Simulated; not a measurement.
Stress against strain in TiO2

```
CELL_PARAMETERS angstrom
4.59400 0.00000 0.00000
0.00000 4.59400 0.00000
0.00000 0.00000 2.95900
ATOMIC_POSITIONS crystal
Ti 0.00000 0.00000 0.00000
Ti 0.50000 0.50000 0.50000
O 0.30600 0.30600 0.00000
O 0.19400 0.80600 0.50000
O 0.69400 0.69400 0.00000
O 0.80600 0.19400 0.50000
```

Atoms are numbered in the order listed.

The cell comes from COD entry 9007432, which wasn't checked; take it as a given geometry.

All numbers below come from DFT, PBE, all-electron LAPW, scalar-relativistic.

Sampling and basis: a Γ-centred 7×7×10 k mesh, Fermi–Dirac smearing of 0.05 eV, basis error target 0.5 meV/atom, no spin polarisation.

The strain is applied along the Cartesian axes of the cell as listed (the other components stay zero). Fractional coordinates are held (clamped ions).

σ is the change of stress from the unstrained cell, whose pressure is 5.40 GPa (positive in compression); in σ tension is positive, so slopes are stress–strain coefficients at that pressure.

Only quantities that a quadratic follows smoothly over the whole series are listed; rougher ones are left out.

```tsv
εzz	σzz (GPa)	σxx (GPa)
-0.0300	-17.49	-5.97
-0.0200	-11.23	-3.87
0.0000	0.00	0.00
0.0100	5.02	1.79
0.0200	9.66	3.49
0.0300	13.96	5.11
```

**Question.** Fit the series and read off the stiffness at zero strain.

**Answer.** Least-squares fits y = p0 + p1 x + p2 x² to the rows give σzz (GPa): p1 = 524, p2 = -2000; σxx (GPa): p1 = 184, p2 = -470. So C33 = 524 GPa and C13 = 184 GPa, for these axes.

**Question.** One run, at εzz = -0.0100, is withheld. Predict its row.

**Answer.** The fits give -5.44, -1.89; the run gave -5.41, -1.89.

Cost: 7 timed runs behind this (inputs of 6 atoms) needed 57 to 74 s of wall time each (median 66 s), on 2 threads of various Arm Neoverse and Intel Xeon processors. Launch command: `dft run input.yaml --threads 2 --pin off --max-ram 6144MiB --backend cpu --events-out ev --progress --plain --runs-dir out`. The hosts were shared, and the program was a development build.
